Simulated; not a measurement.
Crystal: ScF3.

```xyz
4
Lattice="4.0125 0.0000 0.0000 0.0000 4.0125 0.0000 0.0000 0.0000 4.0125" Properties=species:S:1:pos:R:3 pbc="T T T"
Sc    0.0000    0.0000    0.0000
F     0.0000    0.0000    2.0062
F     0.0000    2.0062    0.0000
F     2.0062    0.0000    0.0000
```

```yaml
Program: an electronic-structure code
Task: relaxation of cell and atoms
Functional: PBE
Potentials_or_basis: built-in PAW
Cutoff: "420 eV (not typed: the program's choice for these potentials)"
k_mesh: 7 × 7 × 7
Occupations: fermi-dirac, width 0.05 eV
Spin: no spin polarisation
```

At the start: volume 16.15 Å³/atom.

Task: Where does the relaxation end?

Result: It ends after 6 steps and the volume is 16.76 Å³/atom (+3.8 %); space group Pm-3m (No. 221, to 0.05 Å).

Step by step:
```tsv
step	energy change (eV)	largest force (eV/Å)	volume (Å³)
1	0.0000	0.0000	64.60
2	-0.0178	0.0000	66.20
3	-0.0178	0.0000	66.83
4	-0.0272	0.0000	66.83
5	-0.0268	0.0000	67.05
6	-0.0273	0.0000	67.05
```

Final structure:
```
Sc F
1.0
     4.06248    0.00000    0.00000
     0.00000    4.06248    0.00000
     0.00000    0.00000    4.06248
Sc F
1 3
Direct
  0.00000 0.00000 0.00000
  0.00000 0.00000 0.50000
  0.00000 0.50000 0.00000
  0.50000 0.00000 0.00000
```

Caveat: the plane-wave basis is chosen anew once the cell has moved, so the energies of steps on either side of that aren't comparable; the pressure holds a Pulay correction of +0.5 GPa for the finite cutoff.

Cost: the PBE cell relaxation behind this (4 atoms in its input) needed 3.8 s of wall time on 2 threads of Intel Xeon at 2.6 GHz (Ice Lake), with a peak memory of 0.41 GiB. Command: `dft run input.yaml --threads 2 --pin off --max-ram 5120MiB --backend cpu --events-out ev --progress --plain --runs-dir out`. The host was shared, so the time is rough. The program was a development build.
